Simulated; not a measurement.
**Charge transition levels of the Co on the Ca site in CaF$_{2}$, term by term**

These are results of DFT PBE, scalar-relativistic, plane waves, PAW, not measurements. Run with 420 eV cutoff, 2×2×2 k-mesh, shifted by half a step, Gaussian smearing of 0.01 eV, collinear spin.

Host crystal, relaxed:

```
Ca F
1.0
     0.00000    2.75588    2.75588
     2.75588    0.00000    2.75588
     2.75588    2.75588    0.00000
Ca F
1 2
Direct
  0.00000 0.00000 0.00000
  0.75000 0.75000 0.75000
  0.25000 0.25000 0.25000
```

The Co on the Ca site was set at (0.000, 0.000, 0.000) of the host cell, in a supercell of 48 sites (670 Å³), relaxed at fixed cell in each charge q. The host's Kohn–Sham gap is 7.14 eV and its static dielectric constant 8.7 (mean). For each charge: the supercell's free energy over the neutral one with q electrons exchanged at the valence band top, F(q) − F(0) + qE_v; the image-charge term; and the term that aligns the potential far from the defect with the host's.

```
 q F(q) − F(0) + qE_v (eV) image charge (eV) alignment (eV)
+1                   -1.426              0.272          -0.208
 0                    0.000              0.000           0.000
-1                    5.474              0.272           0.064
```

Add the terms and find the levels between neighbouring charges, ε(q/q′) = [A(q′) − A(q)]/(q − q′), with and without the two corrections.

A(q): -1.362 eV for +1, 0.000 eV for 0, 5.809 eV for -1.
```csv
level,corrected (eV over E_v),uncorrected (eV)
(+1/0),1.36,1.43
(0/-1),5.81,5.47
```

As a check, a point charge in a simple cubic cell of this volume has q²αe²/(2εL) = 0.267 q² eV (e² = 14.40 eV Å, α = 2.837, L = 8.75 Å); the shape of the real cell can change it somewhat. The term grows as q², so it pushes donor levels down and acceptor levels up. The program doubts the alignment for q = +1, -1, so levels beside it are uncertain by about that term.

Which of these charges is lowest with the Fermi level at the valence band top, at mid-gap and at the conduction band bottom?

The line A(q) + qE_F that lies lowest gives the charge: +1 at E_F = 0.00 eV, 0 at E_F = 3.57 eV, -1 at E_F = 7.14 eV. In charge +1, -1 the cell has partly filled levels, from a carrier spread over the host's bands, a defect level that the small cell broadens into a band, or a degenerate defect level that the symmetric start can't split, so the levels beside it are doubtful. Charges beyond those computed could lie lower near the band edges.

The neutral defect forms at 7.25 eV with atoms taken from and returned to the elements. What are the formation energies at those three Fermi levels, and what share of sites would hold the defect at 1200 K with E_F at mid-gap, if the host still stood at that temperature?

E_f = E_f(0) + A(q) + qE_F = 5.89, 7.25, 5.92 eV. In the dilute limit the share is exp(−E_f/k_BT) = exp(−7.247/0.1034) = 3.7×10⁻³¹, leaving out degeneracy and vibrational entropy. Both elements stand at their elemental potentials, a limit that the host or competing compounds often put out of reach. The small cell and the narrow Kohn–Sham gap leave errors of tenths of an eV or more, which change the share by orders of magnitude.

Time and hardware: 7 of the runs behind this took 3.8 s to 2 min of wall time each (median 45 s), on 1 to 4 threads of Arm Neoverse V2 (where recorded). Of these: PBE single point, 4.8 s on 4 threads; PBE relaxation (3 runs), 77 s to 2 min each on 4 threads. Launch command of the longest: `dft run input.yaml --threads 4 --pin off --max-ram 6144MiB --backend cpu --events-out ev --progress --plain --runs-dir out`. Each time covers all that its run computed. Some machines were shared with other jobs. The program was a development build.
